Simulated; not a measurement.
# Point defect: Mg on a Ga site in GaAs

Method: DFT PBEsol, scalar-relativistic, plane waves, PAW. (420 eV cutoff, 3×3×3 k-mesh, Gaussian smearing of 0.02 eV, collinear spin in charge 0 alone)

Host crystal, relaxed:

```xyz
2
Lattice="0.0000 2.8290 2.8290 2.8290 0.0000 2.8290 2.8290 2.8290 0.0000" Properties=species:S:1:pos:R:3 pbc="T T T"
Ga    0.0000    0.0000    0.0000
As    4.2435    4.2435    4.2435
```

Supercell of 32 atoms, rows in host cell vectors: 1 -3 1; 1 1 1; -3 1 1. Atoms relax at the host's cell from a start displaced at random by 0.06 Å near the defect, so other minima may exist. The cell is small, so energies carry finite-size errors of tenths of an eV. The host's Kohn–Sham gap is 0.43 eV. Atoms are taken from and returned to the elements' standard states. Charged cells are corrected for image charges with the computed static dielectric tensor (mean 16.2) and aligned with the host's potential at far atoms (alignment terms reach 0.06 eV; the program doubts the alignment in some charges, where it is up to 0.06 eV). No band-filling term is added, and the Fermi level counts from the host's valence band top.

Starting moments were lost in some runs.

Defect: Mg on a Ga site set at (0.000, 0.000, 0.000) of the host cell. Before relaxation its nearest neighbours are 4 As at 2.45 Å.

```tsv
charge	E_f at the valence band top (eV)	over the neutral state (eV)	moment (μB)	largest move (Å)	atoms near the site
0	0.37	0.00	0.00	0.09	4 As at 2.54 Å
-1	0.46	0.09	0.00	0.08	4 As at 2.53 Å
```

Among the charges computed the stable one is 0 at the valence band top, changing to -1 at 0.09 eV. In charge 0 the cell has partly filled bands: a level of the defect may be part filled, the carrier may sit in the host's bands, or levels may cross between the k points, so transitions that involve it are doubtful.

Cost: 3 runs of about 4 core-hours in all, on Arm Neoverse N1 (shared hosts).